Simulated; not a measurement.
Input and command of a calculation (plane waves; scalar-relativistic PAW potentials unless the input names others):

```yaml
crystal:
  lattice:
    - [5.3057653136, 0.0, 0.0]
    - [0.0, 5.3057653136, 0.0]
    - [0.0, 0.0, 5.3057653136]
  atoms:
    - { symbol: K, position: [0.0, 0.0, 0.0] }
    - { symbol: Ca, position: [0.5, 0.5, 0.5] }
    - { symbol: Cl, position: [0.0094237112, 0.5, 0.5] }
    - { symbol: Cl, position: [0.5, 0.0, 0.5] }
    - { symbol: Cl, position: [0.5, 0.5, 0.0] }
basis:
  ecutwfc: 420
  ecutrho_ratio: 2
kpoints:
  mp_grid: { grid: [4, 4, 4] }
hamiltonian:
  xc: pbesol
scf:
  occupations: { method: gaussian, width: 0.05 }
  max_iter: 60
output:
  forces: true
  eigenvalues: true
  stress: true
```

```bash
dft run input.yaml --threads 1 --pin off --max-ram 2560MiB --backend cpu --events-out ev --progress --plain --runs-dir out
```

Abridged log:
```
Warning: basis.ecutrho_ratio = 2 (ecutrho = 840 eV) is below the records' recommended 1680 eV
settings of this run that can trade accuracy for cost: basis.ecutrho_ratio < 4. Do not mix this run's numbers with those of runs without the same settings; the input reference describes each key
Pseudopotentials: kind: paw
Pseudopotential: K, paw, valence charge 9, recommended cutoff 420 eV (normal)
Pseudopotential: Ca, paw, valence charge 10, recommended cutoff 420 eV (normal)
Pseudopotential: Cl, paw, valence charge 7, recommended cutoff 420 eV (normal)
Functional definition: PBEsol
Crystal: 5 atoms, lattice volume = 149.363 Å³
Basis set: ecut = 420 eV, 2945 PW (Γ), exchange–correlation on 60×60×60 points (8 copies of the dense FFT grid, shifted against one another)
Bands: 25, of which v1, the nominal top of the filled ones, is band 20 counted from 1 (19 counted from 0)
Symmetry: 8 space group operations
Space group: P4mm (ITA 99), of the structure as read, at distance tolerance 5.3e-5 Å
k-points: 18 of 64 (time reversal used)
Initial density: superposition of atomic densities (neutral atoms: chi_scale 0, normalization atom), corrected by the library's trained network
Initial wavefunctions: pseudopotential atomic-orbital guess
Functional: x = pbesol(κ = 0.804, μ = 0.12345679), c = pbesol(β = 0.046)
SCF iter   1: F=—  HF=-6503.187756 eV  |F-HF|=—  |Δ(HF+E_count)|=         —  Δρ=3.18e-3  dr2=1.99e-2  ethr=1.77e-3  ⟨swp⟩=9.6  Hψ=2656  notcnv=0
SCF iter   2: F=—  HF=-6503.182178 eV  |F-HF|=—  |Δ(HF+E_count)|=   5.58e-3  Δρ=1.33e-3  dr2=3.16e-3  ethr=4.97e-5  ⟨swp⟩=2.2  Hψ=786  notcnv=0  defer=5
SCF iter   3: F=—  HF=-6503.181572 eV  |F-HF|=—  |Δ(HF+E_count)|=   6.06e-4  Δρ=3.35e-4  dr2=9.61e-5  ethr=7.90e-6  ⟨swp⟩=2.1  Hψ=682  notcnv=0
automatic band count: iteration 3 solves 24 bands in place of 25: the levels show a gap, and the empty bands left out lie too high to hold charge; the band table lists the bands solved (type scf.n_extra_bands for more)
SCF iter   4: F=—  HF=-6503.181967 eV  |F-HF|=—  |Δ(HF+E_count)|=   3.96e-4  Δρ=9.79e-5  dr2=2.48e-5  ethr=2.40e-7  ⟨swp⟩=2.0  Hψ=786  notcnv=0
SCF iter   5: F=—  HF=-6503.181964 eV  |F-HF|=—  |Δ(HF+E_count)|=   3.39e-6  Δρ=2.29e-5  dr2=1.13e-6  ethr=6.19e-8  ⟨swp⟩=2.0  Hψ=625  notcnv=0
SCF iter   6: F=-6503.181965 eV  HF=-6503.181965 eV  |F-HF|=5.18e-8  |Δ(HF+E_count)|=   1.29e-6  Δρ=5.12e-6  dr2=4.09e-8  ethr=2.50e-10  ⟨swp⟩=7.4  Hψ=2091  notcnv=0
SCF 1 converged in 6 iterations: F = -6503.181965 eV  dr2 = 4.09e-8
SCF converged after 6 iterations
Free energy (F): -6503.181965 eV
Harris-Foulkes:  -6503.181965 eV  (|F-HF|=5.18e-8)
Internal energy: -6503.181965 eV  (E = F + TS)
E sigma→0 (E₀):  -6503.181965 eV
Fermi energy:    3.804824 eV
--- Forces (eV/Å), atoms counted from 1 ---
  atom   1  K      0.00808880     0.00000000     0.00000000
  atom   2  Ca     0.25464436     0.00000000     0.00000000
  atom   3  Cl    -0.33646025     0.00000000     0.00000000
  atom   4  Cl     0.03685903     0.00000000     0.00000000
  atom   5  Cl     0.03685903     0.00000000     0.00000000
--- Stress (GPa, compression-positive) ---
        0.084099       0.000000       0.000000
        0.000000       0.001166       0.000000
        0.000000       0.000000       0.001166
  P = ⅓ Tr σ = 0.0288 GPa (0.288 kbar)
settings of this run that can trade accuracy for cost: basis.ecutrho_ratio < 4. Do not mix this run's numbers with those of runs without the same settings; the input reference describes each key
```

One setting here is unusual or wrong in general: a density cutoff too low for products of the waves, which reach up to 4 times the waves' cutoff (basis.ecutrho_ratio: not typed → 2). For this cell it did little harm to the result: the run converged in 6 SCF iterations (reference: 6) with an energy at zero smearing 0.11 meV/atom above the reference's, pressure 0.03 GPa, largest force 0.336 eV/Å, gap on the mesh 4.74 eV. A reference run from the same start on usual settings converged with pressure 0.03 GPa, largest force 0.337 eV/Å, gap on the mesh 4.74 eV.

It took 16 s on 1 thread of Intel(R) Xeon(R) Processor @ 2.50GHz (Skylake/Cascade Lake), on a shared host, peak memory 0.34 GiB.